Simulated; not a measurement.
## Trial inputs on KIO3

The reference input for the program (plane-wave DFT with PAW):

```yaml
crystal:
  lattice:
    - [3.1550989494, 1.8215972278, 2.6789994021]
    - [-3.1550989494, 1.8215972278, 2.6789994021]
    - [0.0, -3.6431944555, 2.6789994021]
  atoms:
    - { symbol: K, position: [0.505789, 0.505789, 0.505789] }
    - { symbol: I, position: [0.004742, 0.004742, 0.004742] }
    - { symbol: O, position: [0.599984, 0.035378, 0.057337] }
    - { symbol: O, position: [0.035378, 0.057337, 0.599984] }
    - { symbol: O, position: [0.057337, 0.599984, 0.035378] }
basis:
  ecutwfc: 420
kpoints:
  mp_grid: { grid: [3, 3, 3] }
hamiltonian:
  xc: pbe
scf:
  occupations: { method: gaussian, width: 0.1 }
output:
  forces: true
  stress: true
  eigenvalues: true
```

Command:

```bash
dft run input.yaml --threads 1 --pin off --max-ram 1331MiB --backend cpu --events-out ev --progress --plain --runs-dir out
```

The run converges in 7 SCF iterations on 6 irreducible k-points: pressure 0.16 GPa, largest force 0.135 eV/Å, gap on the sampled k-points 3.90 eV.

The inputs are trials, many of them unsound on purpose. Their numbers show the effect of the settings and aren't properties of the material. Each trial's input is given as a difference from the reference's; energies are extrapolated to zero smearing where there is one, and pressure is positive in compression. Charged cells sit in a uniform background, and their pressures hang on that convention.

Trial 1 (volume scaled):

```diff
 crystal:
   lattice:
-    - [3.1550989494, 1.8215972278, 2.6789994021]
-    - [-3.1550989494, 1.8215972278, 2.6789994021]
-    - [0.0, -3.6431944555, 2.6789994021]
+    - [3.5874464656, 2.0712131826, 3.0461063474]
+    - [-3.5874464656, 2.0712131826, 3.0461063474]
+    - [0.0, -4.1424263652, 3.0461063474]
 scf:
-  occupations: { method: gaussian, width: 0.1 }
+  occupations: { method: tetrahedron_uncorrected }
 output:
-  eigenvalues: true
+  eigenvalues: false
```

The run converges in 7 SCF iterations on 6 irreducible k-points: energy 484 meV per atom above the reference, pressure -12.21 GPa, largest force 5.445 eV/Å.

Trial 2:

```diff
 basis:
-  ecutwfc: 420
+  ecutwfc: 200
```

The run converges in 7 SCF iterations on 6 irreducible k-points: energy 5.93 eV per atom above the reference, pressure 1.84 GPa (unreliable at so low a cutoff), largest force 1.610 eV/Å (unreliable too), gap on the sampled k-points 3.81 eV. It warns that the cutoff lies under the recommended one, 420 eV for these potentials.

Trial 3:

```diff
 hamiltonian:
-  xc: pbe
+  xc: blyp
 scf:
+  max_iter: 80
+  convergence: { dr2_threshold: "1e-4 eV" }
```

The run converges in 6 SCF iterations on 6 irreducible k-points: pressure 2.50 GPa, largest force 0.541 eV/Å, gap on the sampled k-points 3.95 eV. It warns that the SCF threshold is loose for the forces; that the SCF threshold is loose for the stress. Forces of BLYP on these PAW sets can be off by 10 %.

Trial 4:

```diff
 kpoints:
-  mp_grid: { grid: [3, 3, 3] }
+  mp_grid: { kspacing: 0.45 }
 hamiltonian:
-  xc: pbe
+  xc: revpbe
 scf:
-  occupations: { method: gaussian, width: 0.1 }
+  occupations: { method: tetrahedron_uncorrected }
+  max_iter: 80
+  convergence: { dr2_threshold: "1e-11 eV" }
```

The run converges in 10 SCF iterations on 14 irreducible k-points: pressure 2.34 GPa, largest force 0.064 eV/Å, gap on the sampled k-points 2.59 eV. It warns that the printed bands weren't solved further after the SCF. Forces of revPBE on these PAW sets can be off by 10 %.

Trial 5:

```diff
 hamiltonian:
+  dispersion: d3bj
```

The run converges in 7 SCF iterations on 6 irreducible k-points: pressure -1.27 GPa, largest force 0.136 eV/Å, gap on the sampled k-points 3.90 eV.

Trial 6:

```diff
+total_charge: -2
 basis:
-  ecutwfc: 420
+  ecutwfc: 410
+  ecutrho_ratio: 3
 output:
+  dos: { projected: true }
```

The run converges in 13 SCF iterations on 6 irreducible k-points: pressure 12.25 GPa (with the neutralising background of the charged cell), largest force 8.570 eV/Å, no gap. It warns that the cutoff lies under the recommended one, 420 eV for these potentials.

Wall time of the runs with 5 atoms in the input: BLYP single point, 3.9 s; PBE single point (4 runs), 2.4 to 5.7 s each; PBE+D3(BJ) single point, 4.2 s; revPBE single point, 7.5 s. They ran on one thread (processor not recorded). The times give a sense of scale, and aren't a controlled comparison. The program was a development build.
